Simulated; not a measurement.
# LaAgSb2: properties at the relaxed cell

An exercise on one series of results from a longer session: the logs are not shown, and one member is left open.

Program: an electronic-structure code. Level of theory: DFT PBE, scalar-relativistic, plane waves, PAW. These are calculated values, not measurements.

1 further run of the same task is left out (set aside as unsound or not needed).

## The starting structure

It takes space group P4/nmm (No. 129, tetragonal). The conventional cell has a = 4.434 Å, b = 4.434 Å, c = 10.963 Å, α = 90.00°, β = 90.00°, γ = 90.00°. Around La (site symmetry 4mm) lie 8 Sb at 3.28 to 3.44 Å and 4 Ag at 3.61 Å. Ag (site symmetry -4m2) has 4 Sb at 2.90 Å and 4 Ag at 3.14 Å as nearest neighbours. Around Sb (site symmetry 4mm) lie 4 Ag at 2.90 Å and 4 La at 3.28 Å. Sb (site symmetry -4m2) is surrounded by 4 Sb at 3.14 Å and 4 La at 3.44 Å.

As a file:

```
CELL_PARAMETERS angstrom
4.43367 0.00000 0.00000
0.00000 4.43367 0.00000
0.00000 0.00000 10.96280
ATOMIC_POSITIONS crystal
La 0.00000 0.50000 0.25998
La 0.50000 0.00000 0.74002
Ag 0.00000 0.00000 0.00000
Ag 0.50000 0.50000 0.00000
Sb 0.00000 0.50000 0.82947
Sb 0.50000 0.00000 0.17053
Sb 0.00000 0.00000 0.50000
Sb 0.50000 0.50000 0.50000
```

It goes back to an entry of the Materials Project.

This cell was relaxed beforehand with the same method: volume 26.94 Å³/atom, gap on the mesh none (metal).

The first run:

input.yaml reads:

```yaml
crystal:
  lattice:
    - [4.4336733667, 0.0, 0.0]
    - [0.0, 4.4336733667, 0.0]
    - [0.0, 0.0, 10.9628001643]
  atoms:
    - { symbol: La, position: [0.0, 0.5, 0.2599830425] }
    - { symbol: La, position: [0.5, 0.0, 0.7400169575] }
    - { symbol: Ag, position: [0.0, 0.0, 0.0] }
    - { symbol: Ag, position: [0.5, 0.5, 0.0] }
    - { symbol: Sb, position: [0.0, 0.5, 0.8294732257] }
    - { symbol: Sb, position: [0.5, 0.0, 0.1705267743] }
    - { symbol: Sb, position: [0.0, 0.0, 0.5] }
    - { symbol: Sb, position: [0.5, 0.5, 0.5] }
basis:
  ecutwfc: 420
kpoints:
  mp_grid: { grid: [8, 8, 4] }
hamiltonian:
  xc: pbesol
scf:
  occupations: { method: gaussian, width: 0.1 }
output:
  forces: true
  stress: true
  eigenvalues: true
relax:
  adjacent_minimum: "off"
  f_tol: 0.005
  max_steps: 50
  cell: { stress_tol: 0.05 }
```

Started as:

```sh
> dft run input.yaml --threads 4 --pin off --max-ram 10240MiB --backend cpu --events-out ev --progress --plain --runs-dir out
```

Steps of the session up to this table: The cell under PBEsol; Relaxing with PBE+D3(BJ); The cell under LDA; The cell under r2SCAN.

One table of the session follows, with a row left open; its other results are not shown here.

It belongs to the step «Relaxed cells side by side». 

| functional | a (Å) | b (Å) | c (Å) | volume (Å³/atom) |
| --- | --- | --- | --- | --- |
| PBE | 4.434 | 4.434 | 10.963 | 26.94 |
| PBEsol | ? | ? | ? | ? |
| PBE+D3(BJ) | 4.379 | 4.379 | 10.690 | 25.63 |
| LDA | 4.340 | 4.340 | 10.571 | 24.89 |
| r2SCAN | 4.404 | 4.404 | 11.093 | 26.89 |

Estimate the missing values for PBEsol.

The run gave: a (Å): 4.372; b (Å): 4.372; c (Å): 10.688; volume (Å³/atom): 25.54. In the column «a (Å)» it lies between LDA (4.340) and PBE+D3(BJ) (4.379).

Wall time of the runs with 8 atoms in the input, where recorded: PBE cell relaxation, 60 s; PBEsol cell relaxation, 71 s; PBE+D3(BJ) cell relaxation, 71 s; LDA cell relaxation, 81 s; r2SCAN cell relaxation, 2.3 min. They ran on 4 threads of Arm Neoverse V1. This isn't a like-for-like benchmark. The hosts were shared, and the program was a development build.
